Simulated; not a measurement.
# LiBr (P1): convergence with xc grid

Aim: find how far xc grid must go before the results for LiBr settle, at PBE. This setting moves, with any that are tied to it; all else stays.

Program: an electronic-structure code. These are calculated values, not measurements. Logs are shortened: lines on timing, memory, paths and dates and some standing lists are left out, and cuts for length are marked.

**1. The cell of the first run**

The typed cell holds 2 atoms: a = 3.890 Å, b = 3.890 Å, c = 3.890 Å, α = 60.00°, β = 60.00°, γ = 60.00°.

The cell isn't the ideal one: atoms moved at random, drawn with an rms of 0.1 Å.

**2. With xc grid 1**

File input.yaml:

```yaml
crystal:
  lattice:
    - [0.0, 2.75065, 2.75065]
    - [2.75065, 0.0, 2.75065]
    - [2.75065, 2.75065, 0.0]
  atoms:
    - { symbol: Br, position: [0.50002, 0.476984, 0.506585] }
    - { symbol: Li, position: [0.027112, -0.052722, -0.010362] }
kpoints:
  mp_grid: { grid: [5, 5, 5] }
scf:
  occupations: { method: fermi_dirac, width: 0.05 }
hamiltonian:
  xc: pbe
  pseudopotentials: { kind: all_electron, lapw: { basis_error: 0.001 } }
output:
  forces: true
  stress: true
  eigenvalues: true
basis:
  xc_grid: 1
```

Potentials or basis: all-electron LAPW, scalar-relativistic.

Launch:

```sh
$ dft run input.yaml --threads 1 --pin off --max-ram 3072MiB --backend cpu --events-out ev --progress --plain --runs-dir out
```

Run time: 8.5 s. Hardware: 1 thread of Arm Neoverse V1, shared host; peak memory 0.23 GiB.

Results:

```
Free energy            : -71132.9250 eV
Pressure               : 0.3 GPa
Largest force          : 0.074 eV/Å
Band gap on the k mesh : 4.93 eV, direct
```

**3. With xc grid 2**

input.yaml, as its differences from that of step 2:

```diff
@@ -20,2 +20,2 @@
 basis:
-  xc_grid: 1
+  xc_grid: 2
```

Potentials or basis: all-electron LAPW, scalar-relativistic.

Launch:

```sh
$ dft run input.yaml --threads 1 --pin off --max-ram 3072MiB --backend cpu --events-out ev --progress --plain --runs-dir out
```

Run time: 8.7 s. Hardware: 1 thread of Arm Neoverse V1, shared host; peak memory 0.24 GiB.

What came out:

* Free energy: -71132.9250 eV
* Pressure: 0.3 GPa
* Largest force: 0.074 eV/Å
* Band gap on the k mesh: 4.93 eV, direct

**4. With xc grid 3**

input.yaml, as its differences from that of step 3:

```diff
@@ -20,2 +20,2 @@
 basis:
-  xc_grid: 2
+  xc_grid: 3
```

Launch:

```sh
$ dft run input.yaml --threads 1 --pin off --max-ram 3072MiB --backend cpu --events-out ev --progress --plain --runs-dir out
```

Wall time 8.7 s (1 thread of Arm Neoverse V1, shared host); peak memory 0.24 GiB.

Results (log left out):

- Free energy: -71132.9250 eV
- Pressure: 0.3 GPa
- Largest force: 0.074 eV/Å
- Band gap on the k mesh: 4.93 eV, direct

**5. With xc grid 4**

input.yaml, as its differences from that of step 4:

```diff
@@ -20,2 +20,2 @@
 basis:
-  xc_grid: 3
+  xc_grid: 4
```

Potentials or basis: all-electron LAPW, scalar-relativistic.

Launch:

```sh
$ dft run input.yaml --threads 1 --pin off --max-ram 3072MiB --backend cpu --events-out ev --progress --plain --runs-dir out
```

Standard output:

```text
Warning: RAYON_NUM_THREADS=1 ignored (pool sized by the plan → 1); use --threads N
LAPW: plane waves up to 6.480 Å⁻¹, error target 1.0e-3 eV per atom; small_component_spin mean_spin; Li in spheres of 1.123 Å, 3 of its electrons in bands, Dirac shells []; Br in spheres of 1.499 Å, 25 of its electrons in bands, Dirac shells [] (how accurate: hamiltonian.pseudopotentials.lapw.basis_error, Limitations)
Engine: dft, aarch64-unknown-linux-gnu
Pseudopotentials: kind: all_electron
Pseudopotential: Br, LAPW, valence charge 25, lapw/all_electron/scalar/gaussian/Br, Koelling and Harmon's equation, gaussian nucleus
Pseudopotential: Li, LAPW, valence charge 3, lapw/all_electron/scalar/gaussian/Li, Koelling and Harmon's equation, gaussian nucleus
Functional definition: PBE
  parameter kappa = 0.804
  parameter beta = 0.06672455060314922
  exchange = pbe_x(kappa = kappa, mu = beta*pi^2/3)
  correlation = pbe_c(beta = beta)
Crystal: 2 atoms, lattice volume = 41.623 Å³
Basis set: ecut = 159.97160732742935 eV, 181 PW (Γ), exchange–correlation at level 4
Bands: 18, of which v1, the nominal top of the filled ones, is band 14 counted from 1 (13 counted from 0)
Symmetry: 1 space group operations
Space group: P1 (ITA 1), of the structure as read, at distance tolerance 3.5e-5 Å
k-points: 63 of 125 (time reversal used)
Non-local potential: Br, projectors of the file, none
Non-local potential: Li, projectors of the file, none
Initial density: superposition of atomic densities (chi_scale 0.1, normalization cell, long waves kept (reshape's long-wave potential 0.00 eV rms))
Initial wavefunctions: plane waves of lowest kinetic energy (no species holds an atomic orbital)
Functional: x = pbe(κ = 0.804, μ = 0.2195149727645171), c = pbe(β = 0.06672455060314922)
iter 1 solved again at ethr=4.39e-4 eV; its pass at ethr=1.00e-1 eV (dr2=1.23e-1 eV) is discarded
SCF iter   1: F=—  HF=-71132.949030 eV  |F-HF|=—  |Δ(HF+E_count)|=         —  Δρ=1.31e-2  dr2=1.23e-1  ethr=4.39e-4  ⟨swp⟩=2.6  Hψ=7118  notcnv=0
preconditioner: auto → none  [insulator: Δε(μ)=5.053 eV  Ē_g=13.116 eV  σ=0.050 eV  W_gap=1.00  n_scr=14 (ndim 8)  ℏωp=16.3 eV  f_vac=0.000  D(μ)=0.00/eV (n_scr^D=0)  ε∞_Penn≈2.5]
iter 2 solved again at ethr=4.16e-5 eV; its pass at ethr=4.38e-4 eV (dr2=1.16e-2 eV) is discarded
SCF iter   2: F=—  HF=-71132.917391 eV  |F-HF|=—  |Δ(HF+E_count)|=   3.16e-2  Δρ=4.25e-3  dr2=1.16e-2  ethr=4.16e-5  ⟨swp⟩=2.0  Hψ=5675  notcnv=0  defer=1
SCF iter   3: F=—  HF=-71132.923545 eV  |F-HF|=—  |Δ(HF+E_count)|=         —  Δρ=1.67e-3  dr2=1.78e-3  ethr=4.16e-5  ⟨swp⟩=2.2  Hψ=3417  notcnv=0
the basis was enlarged: its passes take 130.3 KiB over the memory plan, 1 of 1 planned eigensolver slots
SCF iter   4: F=—  HF=-71132.924872 eV  |F-HF|=—  |Δ(HF+E_count)|=   1.33e-3  Δρ=3.05e-4  dr2=5.01e-5  ethr=6.37e-6  ⟨swp⟩=3.0  Hψ=3280  notcnv=0
SCF iter   5: F=—  HF=-71132.924962 eV  |F-HF|=—  |Δ(HF+E_count)|=   9.00e-5  Δρ=4.54e-5  dr2=9.94e-7  ethr=1.79e-7  ⟨swp⟩=3.0  Hψ=3322  notcnv=0
SCF iter   6: F=-71132.924965 eV  HF=-71132.924965 eV  |F-HF|=1.51e-9  |Δ(HF+E_count)|=   3.08e-6  Δρ=4.39e-6  dr2=1.08e-8  ethr=3.55e-9  ⟨swp⟩=3.0  Hψ=3369  notcnv=0
SCF 1 converged in 6 iterations: F = -71132.924965 eV  dr2 = 1.08e-8
SCF converged after 6 iterations
Free energy (F): -71132.924965 eV
Harris-Foulkes:  -71132.924965 eV  (|F-HF|=1.51e-9)
Internal energy: -71132.924965 eV  (E = F + TS)
E sigma→0 (E₀):  -71132.924965 eV
Fermi energy:    6.019435 eV
--- Per-component energies (eV) ---
  E_band       = -2065.472126
  E_kinetic    = 72913.442182
  E_xc         = -2563.439515
  E_electrostatic = -141482.927632  (all electrons and nuclei)
  E_smearing   = -0.000000  (= −TS)
  E_closure    = 0.000000  (closes the sum)
  E_atoms      = -71126.312548  (free atoms, spherical and without spin; not in F)
  Σ components = -71132.924965   (vs F -71132.924965, Δ=0.00e0)
  Basis errors (estimates in eV, not in F): energy 4.1e-4 per atom: plane waves 3.5e-4 (1.9e-4 summed), levels above the bands 4.0e-73, relativity 4.1e-8, radial functions 5.1e-5, core shells 1.9e-12; eigenvalues (radial functions only) 6.2e-6; not estimated: angular momenta, meshes, grids; target (lapw.basis_error) 1.0e-3; muffin-tin radii Li 1.123 Å, Br 1.499 Å
--- Forces (eV/Å), atoms counted from 1 ---
  atom   1  Br    -0.07282738     0.01283916    -0.00327354
  atom   2  Li     0.07284600    -0.01284326     0.00327454
  max |Σ_I F_I| component: 1.86e-5 eV/Å
--- Stress (GPa, compression-positive) ---
        0.619906       0.002806      -0.000712
        0.002806       0.159920       0.000085
       -0.000712       0.000085       0.139296
  P = ⅓ Tr σ = 0.3064 GPa (3.064 kbar)
--- Band table (eV; the first three rows and the last of 63) ---
  k-point 0: bands = ["-226.5758", "-161.9918", "-161.9918", "-161.9913", "-55.2905", "-55.2902", "-55.2887", "-55.2885", "-55.2884", "-40.8636", "-9.9288", "3.4909", "3.5101", "3.5110", "8.4420", "13.9291", "13.9323", "14.0300"]
  k-point 1: bands = ["-226.5758", "-161.9918", "-161.9918", "-161.9913", "-55.2905", "-55.2902", "-55.2887", "-55.2884", "-55.2884", "-40.8632", "-9.7773", "2.2690", "3.4014", "3.4111", "9.3708", "13.0419", "13.1466", "13.2049"]
  k-point 2: bands = ["-226.5758", "-161.9918", "-161.9918", "-161.9913", "-55.2905", "-55.2902", "-55.2887", "-55.2884", "-55.2884", "-40.8626", "-9.5092", "0.8420", "3.2551", "3.2667", "9.2422", "11.8109", "11.8367", "14.7404"]
  k-point 62: bands = ["-226.5758", "-161.9918", "-161.9918", "-161.9913", "-55.2904", "-55.2902", "-55.2887", "-55.2884", "-55.2883", "-40.8624", "-9.3872", "0.9056", "2.2019", "3.0380", "10.2169", "11.8542", "12.3777", "14.2945"]
```

Wall time 9.1 s (1 thread of Arm Neoverse V1, shared host); peak memory 0.24 GiB.

Results:

* Free energy: -71132.9250 eV
* Pressure: 0.3 GPa
* Largest force: 0.074 eV/Å
* Band gap on the k mesh: 4.93 eV, direct

**6. Summary**

| xc grid | energy less the tightest run, at zero smearing (meV/atom) | SCF cycles | CPU time (s) | peak memory (GiB) |
| --- | --- | --- | --- | --- |
| 1 | 0.00 | 6 | 8.5 | 0.23 |
| 2 | 0.00 | 6 | 8.7 | 0.24 |
| 3 | 0.00 | 6 | 8.7 | 0.24 |
| 4 | 0.00 | 6 | 9.1 | 0.24 |

Against the tightest run, the energy stays within 1 meV/atom from 1 on. The tightest run that finished is the yardstick and may itself not be fully converged.
